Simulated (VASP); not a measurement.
Set up this calculation in VASP 6.6.1, as the native input.

```yaml
Task: band structure
Functional: PBE
Potentials_or_basis: VASP PAW PBE potentials, release 64 (Nb_sv_GW, K_sv_GW, O_GW)
Cutoff: 900 eV
k_mesh: 5 × 5 × 5
Occupations: fermi-dirac, width 0.05 eV
Spin: no spin polarisation
Further_INCAR_settings: ALGO = Fast; EDIFF = 1e-07; NBANDS = 28
```

Crystal: KNbO3.

```
Nb K O
1.0
     4.02918    0.00000    0.00000
     0.00000    4.02918    0.00000
     0.00000    0.00000    4.02918
Nb K O
1 1 3
Direct
  0.50000 0.50000 0.50000
  0.00000 0.00000 0.00000
  0.50000 0.50000 0.00000
  0.50000 0.00000 0.50000
  0.00000 0.50000 0.50000
```

Measurements of this composition are mostly on another form, of space group No. 38.

These files were run (other wordings do the same):

POSCAR

```
KNbO3
1.0
    4.0291827800      0.0000000000      0.0000000000
    0.0000000000      4.0291827800      0.0000000000
    0.0000000000      0.0000000000      4.0291827800
Nb K O
1 1 3
Direct
    0.5000000000      0.5000000000      0.5000000000
    0.0000000000      0.0000000000      0.0000000000
    0.5000000000      0.5000000000      0.0000000000
    0.5000000000      0.0000000000      0.5000000000
    0.0000000000      0.5000000000      0.5000000000
```

INCAR.step1

```
SYSTEM = KNbO3
ALGO     = Fast           ! electronic algorithm
EDIFF    = 1E-7           ! SCF threshold, eV
ENCUT    = 900            ! plane-wave cutoff, eV
GGA      = PE             ! functional
ISIF     = 2              ! what is computed and relaxed
ISMEAR   = -1             ! smearing method
LASPH    = .True.         ! aspherical terms in the spheres
LCHARG   = .True.         ! write CHGCAR
LMAXMIX  = 4              ! l up to which the mixer works
LREAL    = .False.        ! projectors in reciprocal space
LWAVE    = .False.        ! write WAVECAR
NBANDS   = 28             ! bands
NELM     = 60             ! most SCF steps
PREC     = Accurate       ! precision mode
SIGMA    = 0.05           ! smearing width, eV
```

KPOINTS.step1

```
k-points
0
Gamma
  5 5 5
  0 0 0
```

INCAR.step2

```
SYSTEM = KNbO3
ALGO     = Fast           ! electronic algorithm
EDIFF    = 1E-7           ! SCF threshold, eV
ENCUT    = 900            ! plane-wave cutoff, eV
GGA      = PE             ! functional
ICHARG   = 11             ! starting density
ISIF     = 2              ! what is computed and relaxed
ISMEAR   = 0              ! smearing method
LASPH    = .True.         ! aspherical terms in the spheres
LCHARG   = .False.        ! write CHGCAR
LMAXMIX  = 4              ! l up to which the mixer works
LREAL    = .False.        ! projectors in reciprocal space
LWAVE    = .False.        ! write WAVECAR
NBANDS   = 28             ! bands
NELM     = 60             ! most SCF steps
PREC     = Accurate       ! precision mode
SIGMA    = 0.05           ! smearing width, eV
```

KPOINTS.step2

```
path GXMGRX,MR
15
line-mode
reciprocal
 0.0000000000  0.0000000000  0.0000000000  G
 0.0000000000  0.5000000000  0.0000000000  X

 0.0000000000  0.5000000000  0.0000000000  X
 0.5000000000  0.5000000000  0.0000000000  M

 0.5000000000  0.5000000000  0.0000000000  M
 0.0000000000  0.0000000000  0.0000000000  G

 0.0000000000  0.0000000000  0.0000000000  G
 0.5000000000  0.5000000000  0.5000000000  R

 0.5000000000  0.5000000000  0.5000000000  R
 0.0000000000  0.5000000000  0.0000000000  X

 0.5000000000  0.5000000000  0.0000000000  M
 0.5000000000  0.5000000000  0.5000000000  R
```

Potentials or basis: VASP PAW PBE potentials, release 64 (Nb_sv_GW, K_sv_GW, O_GW).

The run is started by

```sh
$ cat potpaw_PBE.64/Nb_sv_GW/POTCAR potpaw_PBE.64/K_sv_GW/POTCAR potpaw_PBE.64/O_GW/POTCAR > POTCAR
$ cp INCAR.step1 INCAR
$ cp KPOINTS.step1 KPOINTS
$ mpirun -np 1 vasp_std > vasp.out
$ cp INCAR.step2 INCAR
$ cp KPOINTS.step2 KPOINTS
$ mpirun -np 1 vasp_std > vasp.out
```

It gave:

```
Band gap on the k mesh  : 1.62 eV, indirect (least direct gap 2.17 eV)
Band gap along the path : 1.51 eV, indirect (least direct gap 2.17 eV)
```

Caveat: the log is that of the step along the path at fixed density, whose energy, stress, charges and moments have no meaning; the mesh misses the band edges, which the band path finds closer together.

Run time: 8.6 min on 1 thread of Intel(R) Xeon(R) Platinum 8259CL CPU @ 2.50GHz (Skylake/Cascade Lake), with other jobs on the host, peak memory 0.56 GiB.
